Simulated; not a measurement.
The system is ScS.

```xyz
2
Lattice="0.0000 2.5830 2.5830 2.5830 0.0000 2.5830 2.5830 2.5830 0.0000" Properties=species:S:1:pos:R:3 pbc="T T T"
Sc    2.5830    2.5830    2.5830
S     0.0000    0.0000    0.0000
```

| Property | Result |
| --- | --- |
| Program | unnamed code |
| Task | single point |
| Functional | PBE |
| Potentials or basis | built-in PAW |
| Cutoff | 420 eV (not typed: the program's choice for these potentials) |
| k mesh | 9 × 9 × 9 |
| Occupations | fermi-dirac, width 0.05 eV |
| Spin | no spin polarisation |

On this cell: pressure 3.1 GPa; largest force zero by symmetry; band gap on the k mesh none (metal or under the smearing width).

The same run follows on a disturbed copy (atoms moved at random, drawn with an rms of 0.05 Å):

```
CELL_PARAMETERS angstrom
0.00000 2.58300 2.58300
2.58300 0.00000 2.58300
2.58300 2.58300 0.00000
ATOMIC_POSITIONS crystal
Sc 0.49778 0.50233 0.51503
S 0.99759 0.00678 0.99349
```

**Question.** What changes?

**Answer.** The energy (extrapolated to zero smearing) moves by +9.3 meV/atom; pressure 3.4 GPa; largest force 0.517 eV/Å; band gap on the k mesh none (metal or under the smearing width).

Forces on the atoms (eV/Å):
```
Sc  -0.315 -0.403  0.078
S    0.315  0.403 -0.078
```

Stress tensor (GPa, compression positive):
```
 3.45 -0.07  0.02
-0.07  3.69  0.02
 0.02  0.02  3.09
```

Cost: of two timed runs behind this (PBE single point; inputs of 2 atoms), the shorter took 1.6 s of wall time and the longer 22 s, on one thread of Intel Xeon at 2.3 GHz. Launch command: `dft run input.yaml --threads 1 --pin off --max-ram 3584MiB --backend cpu --events-out ev --progress --plain --runs-dir out`. The hosts were shared, so the times are rough. The program was a development build.
